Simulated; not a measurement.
# SnAu: do energies and stresses tell the same story?

Method: DFT r2SCAN, scalar-relativistic, plane waves, PAW.

Settings: cutoff 500 eV, Γ-centred mesh 12×12×8 on the computed 4-atom cell, Gaussian smearing of 0.10 eV; no spin polarisation.

Relaxed cell: P6_3/mmc, a = 4.355 Å, b = 4.355 Å, c = 5.607 Å, α = 90.00°, β = 90.00°, γ = 120.00°, 4 atoms in the primitive cell. Whether it is the stable form of this composition wasn't checked.

Energies at zero smearing and pressures from the stress tensor, at volumes with shape and atoms relaxed:
```json
{"V (Å³/atom)": "20.264", "E − E(first) (meV/atom)": "0.00", "P (GPa)": "15.18"}
{"V (Å³/atom)": "20.955", "E − E(first) (meV/atom)": "-54.36", "P (GPa)": "10.22"}
{"V (Å³/atom)": "21.646", "E − E(first) (meV/atom)": "-89.42", "P (GPa)": "6.16"}
{"V (Å³/atom)": "22.336", "E − E(first) (meV/atom)": "-108.58", "P (GPa)": "2.79"}
{"V (Å³/atom)": "23.027", "E − E(first) (meV/atom)": "-114.46", "P (GPa)": "0.00"}
{"V (Å³/atom)": "23.718", "E − E(first) (meV/atom)": "-109.39", "P (GPa)": "-2.31"}
{"V (Å³/atom)": "24.409", "E − E(first) (meV/atom)": "-95.27", "P (GPa)": "-4.21"}
{"V (Å³/atom)": "25.330", "E − E(first) (meV/atom)": "-64.92", "P (GPa)": "-6.27"}
```

Problem. Check P = −dE/dV between neighbouring volumes, and get the bulk modulus from the pressures alone.

Solution. With 1 eV/Å³ = 160.2 GPa:
```
middle V (Å³/atom)  −ΔE/ΔV (GPa) mean P (GPa)
            20.609        12.608        12.702
            21.300         8.132         8.191
            21.991         4.443         4.474
            22.682         1.365         1.394
            23.373        -1.178        -1.154
            24.063        -3.273        -3.260
            24.869        -5.281        -5.241
```

The two differ by 0.09 GPa at most. The mean of two end pressures misses the average over a step by about ΔV² P″/12, up to 0.08 GPa here; with that taken off 0.03 GPa remains. The stress is the derivative of the free energy, not of the energy at zero smearing, and with free energies 0.01 GPa remains. Around V = 23.027 Å³/atom, the two neighbours give B = −V ΔP/ΔV = 23.027 × 5.09 / 1.382 = 84.9 GPa, against B0 = 84.4 GPa from the Birch–Murnaghan fit of the energies.

Spin–orbit coupling is left out, which can shift energies with elements as heavy as these.

Wall-clock times with 4 atoms in the input, where recorded: r2SCAN fixed-volume relaxation (4 runs), 2.3 to 2.8 min each; r2SCAN single point, 3 min; r2SCAN cell relaxation, 4.4 min. They ran on one thread of Arm Neoverse V1. Launch command: `dft run input.yaml --threads 1 --pin off --max-ram 2560MiB --backend cpu --events-out ev --progress --plain --runs-dir out`. This isn't a like-for-like benchmark. The hosts were shared with other jobs. The program was a development build.
